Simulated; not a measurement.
Here is a calculation.

input.yaml

```yaml
crystal:
  lattice:
    - [1.64100443, -2.31804545, 0.0]
    - [1.64100443, 2.31804545, 0.0]
    - [0.0, 0.0, 4.64594597]
  atoms:
    - { symbol: Nb, position: [0.0, 0.0, 0.0] }
    - { symbol: Ti, position: [0.5, 0.5, 0.5] }
hamiltonian:
  xc: pbesol
  pseudopotentials: { kind: paw }
kpoints:
  mp_grid: { grid: [8, 8, 6] }
scf:
  occupations: { method: fermi_dirac, width: 0.05 }
phonons:
  method: dfpt
  qmesh: [2, 2, 2]
  temperatures: { t_max: 1000, t_step: 100 }
  qpath:
    path:
      - [[0.0, 0.0, 0.0], [0.3752897728, 0.3752897728, 0.0], [0.0, 0.5, 0.0], [0.0, 0.5, 0.5], [0.3752897728, 0.3752897728, 0.5], [0.0, 0.0, 0.5], [0.0, 0.0, 0.0], [-0.5, 0.5, 0.0], [-0.3752897728, 0.6247102272, 0.0], [-0.3752897728, 0.6247102272, 0.5], [-0.5, 0.5, 0.5], [-0.5, 0.5, 0.0]]
      - [[0.0, 0.0, 0.5], [-0.5, 0.5, 0.5]]
    npoints: 8
```

Potentials or basis: built-in PAW.

Command:

```console
$ dft run input.yaml --threads 2 --pin off --max-ram 5632MiB --backend cpu --events-out ev --progress --plain --runs-dir out
```

Question: What does it give for the highest phonon frequency?

Answer: 225 cm⁻¹.

Question: Estimate the band gap on the k mesh.

Answer: None (metal or under the smearing width).

Phonon frequencies in cm⁻¹ (negative: imaginary):
| q point | frequencies |
| --- | --- |
| (0.000, 0.000, 0.000) | 0 0 0 47 147 167 |
| (0.000, 0.000, -0.500) | 42 70 84 87 124 158 |
| (0.000, -0.500, 0.000) | 21 111 120 147 173 215 |
| (0.000, -0.500, -0.500) | 59 68 139 142 184 189 |
| (-0.500, -0.500, 0.000) | 86 136 177 215 218 225 |
| (-0.500, -0.500, -0.500) | 153 159 172 189 195 214 |

Caveat: the q mesh is small, so phonon branches between its points and thermal values are rough.

The PBEsol phonon run behind this took 71 s on 2 threads of Intel Xeon Platinum 8375C (Ice Lake), with a peak memory of 0.65 GiB. The host was shared with other jobs. The program was a development build.
